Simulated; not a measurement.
**SnO$_{2}$: levels and charges under dearer methods**

A database entry relaxed whole under r2SCAN at zero pressure (P4_2/mnm, No. 136):

```
CELL_PARAMETERS angstrom
4.75998 0.00000 0.00000
0.00000 4.75998 0.00000
0.00000 0.00000 3.20070
ATOMIC_POSITIONS crystal
Sn 0.00000 0.00000 0.00000
Sn 0.50000 0.50000 0.50000
O 0.30591 0.30591 0.00000
O 0.19409 0.80591 0.50000
O 0.69409 0.69409 0.00000
O 0.80591 0.19409 0.50000
```

Single points on this cell with plane-wave PAW DFT (r2SCAN 500 eV, hybrids 420 eV; fermi-dirac occupations of width 0.020 eV; no moments): r2SCAN on a 6×6×10 Γ-centred mesh; r2SCAN with spin-orbit coupling on a 4×4×6 Γ-centred mesh; HSE06 on a 4×4×6 Γ-centred mesh; PBE0 on a 4×4×6 Γ-centred mesh.

Q: How do gap, pressure and charges move from level to level?

A: The runs give:

```
                          level  gap (eV), or kind  pressure (GPa)  Bader charge of Sn (e)  Bader charge of O (e)
                         r2SCAN               1.77             0.0                   +2.62                  -1.31
r2SCAN with spin-orbit coupling               1.77            -0.1                   +2.62                  -1.31
                          HSE06               2.84            -1.4                   +2.63                  -1.31
                           PBE0               3.56            -1.6                   +2.63                  -1.31
```

Under r2SCAN the gap is 1.77 eV, over mesh and band path. HSE06 moves it by +1.07 eV and PBE0 by +1.79 eV; PBE0 keeps its exact exchange at long range, which widens the gap over HSE06's by 0.72 eV on their common mesh. Spin-orbit coupling moves the r2SCAN gap by +0.00 eV.

Caveats: the relaxation kept the start's symmetry; HSE06 is read on its mesh and at the zone's corners, PBE0 on its mesh alone; hybrid pressures are good to a few tenths of a GPa; pressure is positive in compression.

Cost: 5 timed runs behind this (inputs of 6 atoms) took 33 s to 2.5 min of wall time each (median 55 s), on 2 threads of Arm Neoverse V2. Launch command: `dft run input.yaml --threads 2 --pin off --max-ram 5632MiB --backend cpu --events-out ev --progress --plain --runs-dir out`. The hosts were shared, and the program was a development build.
